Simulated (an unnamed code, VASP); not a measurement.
# GaAs: VASP beside the unnamed code

The input INCAR:

```
PREC = Accurate
ENCUT = 520
EDIFF = 1E-7
ISMEAR = -1
SIGMA = 0.05
LREAL = F
LASPH = T
NELM = 100
ALGO = Normal
ISIF = 2
LWAVE = F
LCHARG = F
GGA = PE
NBANDS = 16
```

The input KPOINTS:

```
regular mesh
0
Gamma
  10 5 9
```

Contents of POSCAR:

```
GaAs
1.0
    2.6750630000      0.0000000000      0.0000000000
    0.0000000000      5.2694780000      0.0000000000
    0.0000000000      0.0000000000      2.8221000000
As Ga
1 1
Direct
   -0.0001760000      0.0063760000     -0.0037540000
   -0.0269720000      0.5016870000      0.6458210000
```

File input.yaml:

```yaml
crystal:
  lattice:
    - [2.675063, 0.0, 0.0]
    - [0.0, 5.269478, 0.0]
    - [0.0, 0.0, 2.8221]
  atoms:
    - { symbol: As, position: [-0.000176, 0.006376, -0.003754] }
    - { symbol: Ga, position: [-0.026972, 0.501687, 0.645821] }
hamiltonian:
  xc: pbe
  pseudopotentials: { kind: paw }
kpoints:
  mp_grid: { grid: [10, 5, 9] }
scf:
  occupations: { method: fermi_dirac, width: 0.05 }
output:
  forces: true
  stress: true
  eigenvalues: true
```

Change from the starting cell: atoms moved at random, drawn with an rms of 0.05 Å.

Alike in both runs: task single point; functional PBE; k mesh 10 × 5 × 9; occupations fermi-dirac, width 0.05 eV; no spin polarisation.

|  | VASP | unnamed code |
| --- | --- | --- |
| version | VASP 6.6.1 | unnamed code |
| potentials or method | VASP PAW PBE potentials, release 64 (As, Ga_d) | unnamed-code PAW |
| plane-wave cutoff (eV) | 520 | 420 |
| valence electrons in the cell | 18 | 28 |

|  | VASP | unnamed code | unnamed code less VASP |
| --- | --- | --- | --- |
| gap on the k mesh at the Fermi level (eV) | none | none | - |
| pressure (GPa) | 0.1 | 0.0 | -0.13 |
| largest component of the traceless stress (GPa) | 1.37 | 1.40 | +0.038 |
| rms of the force components (eV/Å) | 0.047 | 0.047 | +0.0005 |

Atom by atom the forces differ by 0.002 eV/Å (rms over components). A gap of «none» marks a metal or a gap that the smearing closes. The functional is the same, so the differences come from potentials, cutoffs and numerics. The two sets of potentials don't hold the same shells in valence.

Time and hardware:

|  | VASP | unnamed code |
| --- | --- | --- |
| wall time | not given | 6.6 s |
| run on | 1 core | 2 threads |
| processor | Intel Xeon 6975P-C (Granite Rapids) | Arm Neoverse V2 |
| launch command | `mpirun -np 1 vasp_std > vasp.out` | `dft run input.yaml --threads 2 --pin off --max-ram 5120MiB --backend cpu --events-out ev --progress --plain --runs-dir out` |

Each run was timed once on a host shared with other jobs, which can slow it. A run may also have computed things that aren't shown. The unnamed code was a development build.
